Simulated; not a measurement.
A sound run on MnV (Pm-3m), field of 3000 T on the spins (DFT, LDA, PAW with the program's default frozen-core files, scalar-relativistic):

```yaml
crystal:
  lattice:
    - [2.9, 0.0, 0.0]
    - [0.0, 2.9, 0.0]
    - [0.0, 0.0, 2.9]
  atoms:
    - { symbol: Mn, position: [0.0, 0.0, 0.0], spin: 0.05 }
    - { symbol: V, position: [0.5, 0.5, 0.5], spin: 0.05 }
magnetization:
  spin_polarized: true
  magnetic_field: 3000
kpoints:
  mp_grid: { grid: [11, 11, 11] }
scf:
  occupations: { method: fermi_dirac, width: 0.05 }
  convergence: { dr2_threshold: 1.0e-10 }
  lower_state_search: "off"
hamiltonian:
  xc: lda
  pseudopotentials: { kind: paw }
output:
  forces: true
  stress: true
  eigenvalues: true
```

It converged in 31 iterations. Site moments (μB): Mn1 0.23, V2 -0.05. Cell moment 0.18 μB. Pressure -21.57 GPa.

The input is then changed, output keys apart:

```diff
+  mixing: { algorithm: msr1, beta: 0.1 }
```

Problem. What does the program do with it?

Solution. The calculation finished and met its thresholds. Free energy -6702.2583 eV against -6702.2583 eV, cell moment 0.18 μB, pressure -21.57 GPa. The change did no harm here: the energy is that of the sound run to 1 meV per atom.
```
Engine: dft
Pseudopotentials: kind: paw
Pseudopotential: Mn, paw, valence charge 15, recommended cutoff 420 eV (normal), Mn.paw
Pseudopotential: V, paw, valence charge 13, recommended cutoff 420 eV (normal), V.paw
Functional definition: SPW92
  exchange = slater_x
  correlation = pw_c
Crystal: 2 atoms, lattice volume = 24.389 Å³
Basis set: ecut = 420 eV, 461 PW (Γ)
Bands: 19, of which v1, the nominal top of the filled ones, is band 14 counted from 1 (13 counted from 0)
Symmetry: 48 space group operations
Space group: Pm-3m (ITA 221), of the structure as read, at distance tolerance 2.9e-5 Å
Magnetic group: BNS 221.92 (UNI 1594), of the structure as read, at distance tolerance 2.9e-5 Å
k-points: 56 of 1331
Non-local potential: Mn, projectors of the file, l = 0: 3, l = 1: 2, l = 2: 3, l = 3: 1
Non-local potential: V, projectors of the file, l = 0: 3, l = 1: 2, l = 2: 3, l = 3: 1
PAW form: soft (Blöchl's): semilocal exchange-correlation on the pseudo side does not see the compensation charge
PAW frozen core: Mn, regenerated for the run's functional, and the local potential with it (the file was generated under x = pbe(κ = 0.804, μ = 0.2195149727645171), c = pbe(β = 0.06672455060314922))
PAW frozen core: V, regenerated for the run's functional, and the local potential with it (the file was generated under x = pbe(κ = 0.804, μ = 0.2195149727645171), c = pbe(β = 0.06672455060314922))
PAW one-centre angular grid: Mn, 590 points (default); XC on 64 Gauss nodes
PAW one-centre angular grid: V, 590 points (default); XC on 64 Gauss nodes
Initial density: superposition of atomic densities (chi_scale 0.1, normalization cell)
[...]
  E_aug_tail   = 0.000250  (compensation charges beyond the density's cutoff)
  E_zeeman     = -0.031393  (= −μ_B·B·M)
  E_ewald      = -3551.871757
  E_core_change = 0.730103  (= ΣΔE_core)
  E_smearing   = -0.010471  (= −TS)
  E_closure    = -0.000000  (closes the sum)
  Σ components = -6702.258324   (vs F -6702.258324, Δ=0.00e0)
--- Forces (eV/Å), atoms counted from 1 ---
  atom   1  Mn    -0.00000000     0.00000000     0.00000000
  atom   2  V     -0.00000000     0.00000000     0.00000000
  max |Σ_I F_I| component: 1.06e-29 eV/Å
--- Stress (GPa, compression-positive) ---
      -21.569320       0.000000       0.000000
        0.000000     -21.569320       0.000000
        0.000000       0.000000     -21.569320
  P = ⅓ Tr σ = -21.5693 GPa (-215.693 kbar)
--- Band table (eV; the first three rows and the last of 112) ---
  k-point 0 ↑: bands = ["-60.7423", "-45.8642", "-29.8304", "-29.8304", "-29.8304", "-19.9012", "-19.9012", "-19.9012", "10.2029", "13.7668", "13.7668", "16.9000", "16.9000", "16.9000", "18.8987", "18.8987", "20.3957", "20.3957", "20.3957"]
  k-point 1 ↑: bands = ["-60.7417", "-45.8625", "-29.8367", "-29.8294", "-29.8294", "-19.9214", "-19.9006", "-19.9006", "10.3775", "13.8547", "13.8623", "16.8909", "16.8909", "16.9523", "18.7832", "18.9430", "20.1676", "20.1676", "20.3311"]
  k-point 2 ↑: bands = ["-60.7399", "-45.8581", "-29.8535", "-29.8269", "-29.8269", "-19.9753", "-19.8989", "-19.8989", "10.8843", "14.1126", "14.1137", "16.8753", "16.8753", "17.1034", "18.4492", "19.0630", "19.6170", "19.6170", "20.1470"]
  k-point 55 ↓: bands = ["-60.1305", "-45.5013", "-29.3158", "-29.3152", "-29.3152", "-19.8000", "-19.8000", "-19.7988", "15.7716", "15.9410", "15.9410", "16.1953", "16.1953", "16.2441", "19.0122", "19.0122", "20.4394", "20.4394", "26.4019"]
```

Cost: of two timed runs behind this (inputs of 2 atoms), the shorter took 4.3 s of wall time and the longer 6.4 s, on one thread of Arm Neoverse V2. Launch command: `dft run input.yaml --threads 1 --pin off --max-ram 3072MiB --backend cpu --events-out ev --progress --plain --runs-dir out`. The hosts were shared, so the times are rough. The program was a development build.
